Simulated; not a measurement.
Input and command of a calculation (plane waves; scalar-relativistic PAW potentials unless the input names others):

```yaml
crystal:
  lattice:
    - [1.3700876908, 0.7910204971, 4.3101251561]
    - [-1.3700876908, 0.7910204971, 4.3101251561]
    - [0.0, -1.5820409942, 4.3101251561]
  atoms:
    - { symbol: Cu, position: [0.0, 0.0, 0.0] }
    - { symbol: Pt, position: [0.5, 0.5, 0.5] }
basis:
  ecutwfc: 420
kpoints:
  mp_grid: { grid: [18, 18, 18] }
hamiltonian:
  xcs: pbe
scf:
  occupations: { method: gaussian, width: 0.1 }
  max_iter: 60
output:
  forces: true
  eigenvalues: true
  stress: true
```

```bash
dft run input.yaml --threads 1 --pin off --max-ram 2560MiB --backend cpu --events-out ev --progress --plain --runs-dir out
```

Will this input run?

The program refuses it, because of a misspelt key (the key hamiltonian.xc typed as xcs). With the key spelt rightly it is accepted.

Abridged log:
```
Error: YAML parse error: error: line 14 column 3: unknown field `xcs`, expected one of xc, dispersion, noncollinear_xc, pseudopotentials, hubbard, deformation_potential_offset, integrals
  --> <input>:14:3
   |
12 |   mp_grid: { grid: [18, 18, 18] }
13 | hamiltonian:
14 |   xcs: pbe
   |   ^ unknown field `xcs`, expected one of xc, dispersion, noncollinear_xc, pseudopotentials, hubbard, deformation_potential_offset, integrals
15 | scf:
16 |   occupations: { method: gaussian, width: 0.1 }
   |
```